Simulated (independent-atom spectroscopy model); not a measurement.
## Simulated characterisation of DyNiC₂

Density 8.485 g/cm³ (from a cell in the Crystallography Open Database); formula mass 245 g/mol; mass fractions Dy 66.3 %, Ni 23.9 %, C 9.8 %.

**Electron-excited X-ray lines.** Line intensities are computed for a thin foil, without absorption or detector efficiency. Only a fixed set of main lines is modelled (Kα, Kβ; from Sc Lℓ, Lη, Lα, Lβ1-4,6,15, Lγ1-3; from Gd Mα and Mβ, which are rough), and Siegbahn partners within 80 eV are merged at their weighted mean. Lines under 0.5 % are left out.

Conditions: 300 keV beam, spectrum up to 20 keV.

Peaks as energy (keV) (assignment, relative intensity): 0.277 (C Kα1,2, 74.8), 0.743 (Ni Lℓ, 6.6), 0.760 (Ni Lη, 1.7), 0.851 (Ni Lα1,2, 88.3), 0.868 (Ni Lβ1, 24.3), 0.940 (Ni Lβ3,4, 4.7), 1.291 (Dy Mα1,2, 64.9), 1.328 (Dy Mβ, 24.6), 5.743 (Dy Lℓ, 4.2), 6.491 (Dy Lα1,2, 99.0), 6.534 (Dy Lη, 1.2), 7.204 (Dy Lβ4, 8.4), 7.248 (Dy Lβ1, 43.8), 7.370 (Dy Lβ3, 11.7), 7.374 (Dy Lβ6, 0.98), 7.472 (Ni Kα1,2, 100.0), 7.636 (Dy Lβ2,15, 16.7), 8.265 (Ni Kβ1,3, 13.6), 8.426 (Dy Lγ1, 7.7), 8.737 (Dy Lγ2,3, 4.9).

**Electron mean free paths.** Calculated: TPP-2M for λ, Dirac partial waves of free atoms for elastic scattering, and the effective attenuation length L = λ(1 − 0.738 ω), ω being the single-scattering albedo. The TPP-2M gap parameter is set to 0, which shortens the paths if the solid is an insulator. Both formulas are extrapolated above 2 keV.

TPP-2M valence count per formula unit: 27; free-electron plasmon energy 27.8 eV.

```
energy (eV)  inelastic λ (nm)  elastic (nm)  transport (nm)  albedo  attenuation length (nm)
        204             0.578         0.340            1.27   0.313                    0.445
        700              1.24         0.675            3.09   0.287                    0.981
       1200              1.85         0.923            5.56   0.250                     1.51
       3000              3.80          1.61            17.7   0.177                     3.30
       5000              5.76          2.21            36.2   0.137                     5.18
       8000              8.52          3.01            72.5   0.105                     7.86
       9110              9.51          3.27            87.8   0.098                     8.82
      10000              10.3          3.47             101   0.093                     9.58
```

**X-ray fluorescence.** Simulated primary fluorescence of a thick homogeneous sample (Sherman equation, xraylib cascade cross sections); no secondary enhancement or detector response. Only a fixed set of main lines is modelled (Kα, Kβ; from Sc Lℓ, Lη, Lα, Lβ1-4,6,15, Lγ1-3; from Gd Mα and Mβ, which are rough), and Siegbahn partners within 80 eV are merged at their weighted mean. Lines under 1 keV or 0.3 % are left out.

Conditions: 15 keV photons, incidence 60°, take-off 40° from the surface.

```tsv
energy (keV)	assignment	relative intensity	depth (μm)
1.291	Dy Mα1,2	0.30	0.29
5.743	Dy Lℓ	2.0	2.7
6.491	Dy Lα1,2	59.4	3.4
6.534	Dy Lη	0.98	3.5
7.204	Dy Lβ4	8.0	4.1
7.248	Dy Lβ1	43.8	4.2
7.370	Dy Lβ3	11.5	4.3
7.374	Dy Lβ6	0.73	4.3
7.472	Ni Kα1,2	100.0	4.4
7.636	Dy Lβ2,15	13.3	4.5
8.265	Ni Kβ1,3	8.6	2.8
8.426	Dy Lγ1	4.3	2.3
8.737	Dy Lγ2,3	2.3	2.1
```

The depth is the 1/e sampling depth of each line in this geometry.
